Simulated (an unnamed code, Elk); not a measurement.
# ZnO by two all-electron programs

```yaml
crystal:
  lattice:
    - [3.24940, 0.00000, 0.00000]
    - [-1.62470, 2.81406, 0.00000]
    - [0.00000, 0.00000, 5.20380]
  atoms:
    - { symbol: Zn, position: [0.33333, 0.66667, 0.00000] }
    - { symbol: Zn, position: [0.66667, 0.33333, 0.50000] }
    - { symbol: O, position: [0.33333, 0.66667, 0.38210] }
    - { symbol: O, position: [0.66667, 0.33333, 0.88210] }
```

Atom numbers follow the list: Zn1, Zn2, O3, O4.

Conventional cell: a = 3.249 Å, b = 3.249 Å, c = 5.204 Å, α = 90.00°, β = 90.00°, γ = 120.00°. Around Zn (atom 1) lie 4 O at 1.97 to 1.99 Å. O (atom 3) has 4 Zn at 1.97 to 1.99 Å as nearest neighbours.

The structure is an experimental refinement, used without relaxation.

Methods: DFT, PBE, all-electron LAPW, scalar-relativistic (unnamed code); DFT, PBE, all-electron APW+lo, Dirac cores, scalar-relativistic bands (Elk 11.2.3 with local patches).

For LAPW: a Γ-centred 11×11×6 k mesh, Fermi–Dirac smearing of 0.02 eV, basis error target 0.5 meV/atom, no spin polarisation. Elk uses a Γ-centred 10×10×6 k mesh, Fermi–Dirac smearing of 0.0136 eV, R·Kmax = 8 on the mean sphere radius, lmax = 10.

Levels are in eV from the valence-band top of each run, named by the unnamed code's filling and matched by band index.

(1) Give the gap or its absence and band levels at some symmetry points and field gradients as each program finds them.

(2) How closely do the listed levels (all under 8 eV) agree, and where least?

Answers

(1) Gap: 0.82 eV, direct at Γ.
```
                                               quantity  unnamed    Elk  difference
                                          band gap (eV)   0.821   0.824      +0.003
      third level below zero at A (0.000, 0.000, 0.500)  -0.386  -0.386       0.000
          lowest empty level at A (0.000, 0.000, 0.500)   3.485   3.489      +0.004
      third level below zero at L (0.500, 0.000, 0.500)  -1.519  -1.518      +0.001
        highest filled level at L (0.500, 0.000, 0.500)  -1.339  -1.339       0.000
          lowest empty level at L (0.500, 0.000, 0.500)   5.753   5.759      +0.006
      third level below zero at H (0.333, 0.333, 0.500)  -2.708  -2.705      +0.003
        highest filled level at H (0.333, 0.333, 0.500)  -1.213  -1.213       0.000
Vzz at Zn1 (10²¹ V/m²; the unnamed code by crystal-made datasets)   0.753   0.738      -0.015
 Vzz at O3 (10²¹ V/m²; the unnamed code by crystal-made datasets)  -0.323  -0.339      -0.016
```

(2) On average within 2 meV; the largest difference is 6 meV, for the lowest empty level at L (0.500, 0.000, 0.500). Mesh, smearing or basis can differ between the runs, so the differences give a measure of numerical error and don't rank the programs.

Wall time of the runs with 4 atoms in the input: unnamed code (2 runs), 43 to 92 s each. They ran on one thread of Arm Neoverse N1 or Intel Xeon Platinum 8488C (Sapphire Rapids), where recorded. Some hosts were shared with other jobs. The unnamed code was a development build.
